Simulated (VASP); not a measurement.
A run of VASP 6.6.1:

INCAR

```
SYSTEM = Mo2C
PREC     = Accurate       ! precision mode
ENCUT    = 520            ! plane-wave cutoff, eV
EDIFF    = 1E-7           ! SCF threshold, eV
ISMEAR   = -1             ! smearing method
SIGMA    = 0.05           ! smearing width, eV
LREAL    = .FALSE.        ! projectors in reciprocal space
LASPH    = .TRUE.         ! aspherical terms in the spheres
NELM     = 60             ! most SCF steps
ALGO     = Normal         ! electronic algorithm
ISIF     = 2              ! what is computed and relaxed
LWAVE    = .FALSE.        ! write WAVECAR
LCHARG   = .TRUE.         ! write CHGCAR
GGA      = PS             ! functional
LELF     = .TRUE.         ! ELF
LVHAR    = .TRUE.       
NBANDS   = 23             ! bands
```

The input KPOINTS:

```
regular mesh
0
G
  10 10 6
  0 0 0
```

POSCAR

```
Mo2C
1.0
    3.0560497016      0.0000000000      0.0000000000
   -1.5280248508      2.6466166768      0.0000000000
    0.0000000000      0.0000000000      4.6389568500
Mo C
2 1
Direct
    0.6639870000      0.3257020000      0.7590580000
    0.3336590000      0.6743010000      0.2460600000
    0.0101580000      0.0132040000      0.5004870000
```

Potentials or basis: VASP PAW PBE potentials, release 64 (Mo_sv, C).

Launch:

```sh
$ cat potpaw_PBE.64/Mo_sv/POTCAR potpaw_PBE.64/C/POTCAR > POTCAR
$ mpirun -np 1 vasp_std > vasp.out
```

Hardware: 1 thread of Intel(R) Xeon(R) Platinum 8488C (Sapphire Rapids), with other jobs on the host.

**Question.** Estimate the wall time of this run.

**Answer.** Wall time 2.6 min on 1 thread of Intel(R) Xeon(R) Platinum 8488C (Sapphire Rapids), on a shared host, peak memory 0.33 GiB. Counts: scf iterations 15, k points 304.
